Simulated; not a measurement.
Fe2O3: checking an input

The cell (10 atoms) is Fe2O3 as a measured crystal structure (space group R-3c). Sizeable forces remain on the atoms, so the positions aren't those of the computed minimum. The computed pressure is over 10 GPa in size, so the cell is far from the computed equilibrium volume. Source: COD entry 5910082; the sample's temperature and pressure aren't taken into account, and it need not be the stable phase.

Computed with DFT, PBEsol, PAW, plane waves, scalar-relativistic (development build ahead of 0.2.0).

```yaml
crystal:
  lattice:
    - [2.5039503, 1.44565638, 4.5489]
    - [-2.5039503, 1.44565638, 4.5489]
    - [0.0, -2.89131276, 4.5489]
  atoms:
    - { symbol: Fe, position: [0.8551, 0.8551, 0.8551] }
    - { symbol: Fe, position: [0.6449, 0.6449, 0.6449] }
    - { symbol: Fe, position: [0.1449, 0.1449, 0.1449] }
    - { symbol: Fe, position: [0.3551, 0.3551, 0.3551] }
    - { symbol: O, position: [0.054, 0.446, 0.75] }
    - { symbol: O, position: [0.75, 0.054, 0.446] }
    - { symbol: O, position: [0.446, 0.75, 0.054] }
    - { symbol: O, position: [0.946, 0.554, 0.25] }
    - { symbol: O, position: [0.25, 0.946, 0.554] }
    - { symbol: O, position: [0.554, 0.25, 0.946] }
hamiltonian:
  xc: pbesol
  pseudopotentials: { kind: paw }
basis:
  ecutwfc: 420
kpoints:
  mp_grid: { grid: [4, 4, 4] }
scf:
  occupations: { method: fermi_dirac, width: 0.05 }
  lower_state_search: "off"
  n_extra_bands: 0
  max_iter: 100
output:
  forces: true
  stress: true
```

A semilocal functional without U tends to delocalise d and f electrons, and can give a metal where the real compound is an insulator. Spin is off, though the compound may be magnetic.

Command:
```sh
dft run input.yaml --threads 2 --pin off --max-ram 5120MiB --backend cpu --events-out ev --progress --plain --runs-dir out
```

Machine: 2 threads of Arm Neoverse V2, on a shared host.

Task: Does the program run this input?

Result: No, it refuses it: inconsistent input (scf.n_extra_bands, scf.occupations.method): n_bands = 50 leaves no empty band above the 50 bands per channel that the deck's 100 electrons occupy, and the occupations search for the Fermi level (a smearing at a finite width, or tetrahedra): a level found among occupied bands alone can fill a metal as an insulator [...]

Task: What has to change?

Result: The setting at fault is “0 bands beyond the filled ones”: with Fermi–Dirac smearing of 0.05 eV and the automatic number of bands the same cell converges in 9 iterations, with no gap on the k-mesh. Changes that cure it: 12 bands beyond the filled ones (9 iterations).
